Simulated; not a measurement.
# K2TiTe3O12: 17O NMR of the central transition

Cell: a computed structure from the Materials Project (it need not be an observed phase), taken as it stands.

Space group C2 (No. 5); a = 12.4746, b = 7.2566, c = 7.2174 Å, β = 124.91°.

| site | Wyckoff | site symmetry | x | y | z |
| --- | --- | --- | --- | --- | --- |
| K | 4c | 1 | 0.1405 | 0.9667 | 0.3877 |
| Ti | 2a | 2 | 0.5000 | 0.9973 | 0.0000 |
| Te4 | 4c | 1 | 0.2502 | 0.2489 | 0.9993 |
| Te6 | 2b | 2 | 0.5000 | 0.9984 | 0.5000 |
| O7 | 4c | 1 | 0.8266 | 0.9993 | 0.0733 |
| O8 | 4c | 1 | 0.4333 | 0.0015 | 0.6794 |
| O9 | 4c | 1 | 0.6280 | 0.8074 | 0.0679 |
| O10 | 4c | 1 | 0.6264 | 0.1987 | 0.6740 |
| O11 | 4c | 1 | 0.6268 | 0.1930 | 0.0667 |
| O12 | 4c | 1 | 0.6277 | 0.8006 | 0.6732 |

One atom of each set is listed; the run and its k-mesh use a cell of 18 atoms with edges of 7.22, 7.22, 7.22 Å.

All values are calculated (DFT, PBE, plane waves and PAW, scalar-relativistic, 420 eV cutoff, Γ-centred 4×4×4 k-points, Fermi–Dirac smearing 0.02 eV), not measured.

17O has I = 5/2 and Q = -25.58 mb (Pyykkö 2018); at 9.4 T its Larmor frequency is ν₀ = 54.3 MHz. Only the quadrupole interaction is simulated: positions count from each site's isotropic chemical shift, and shift anisotropy, dipolar and J coupling are left out.

Q: What does the 17O spectrum (static powder) show for each site?

A: 

```csv
site,first shell,C_Q (MHz),η,P_Q (MHz),δ_QIS (ppm),breadth (kHz)
O7,"2 Te at 1.97–1.98 Å, angle 133°; also 1 K at 3.22 Å",-8.45,0.72,9.15,-171,68.0
O8,"1 Te at 1.90 Å, 1 Ti at 1.96 Å, angle 139°; also 1 K at 3.01 Å",-8.15,0.17,8.19,-137,44.1
O9,"1 Te at 1.90 Å, 1 Ti at 1.95 Å, angle 139°; also 1 K at 3.32 Å",-8.13,0.16,8.17,-136,43.6
O10,"2 Te at 1.98 Å, angle 133°; also 1 K at 2.92 Å",-8.35,0.72,9.04,-167,66.4
O11,"1 Te at 1.89 Å, 1 Ti at 1.97 Å, angle 138°; also 1 K at 2.98 Å",-8.25,0.17,8.28,-140,44.9
O12,"2 Te at 1.97 Å, angle 133°; also 1 K at 3.24 Å",-8.40,0.73,9.11,-169,67.4
```

δ_QIS = −(ν_Q²/30ν₀²)[I(I+1) − 3/4](1 + η²/3) × 10⁶ ppm with ν_Q = 3|C_Q|/[2I(2I−1)]; it falls as 1/B₀² in ppm, and the breadth as 1/B₀ in kHz.

At O7, O10 and O12 V_zz runs parallel to the line that joins its two neighbours (within 1°) in each case.

Without spin–orbit coupling the gradients at and beside Te can be off by some per cent, at some sites by more.

Run time: the run behind this (18 atoms in its input) took 1.8 min of wall time on one thread of Arm Neoverse V1. Launch command: `dft run input.yaml --threads 1 --pin off --max-ram 2560MiB --backend cpu --events-out ev --progress --plain --runs-dir out`. The host was shared, and the program was a development build.
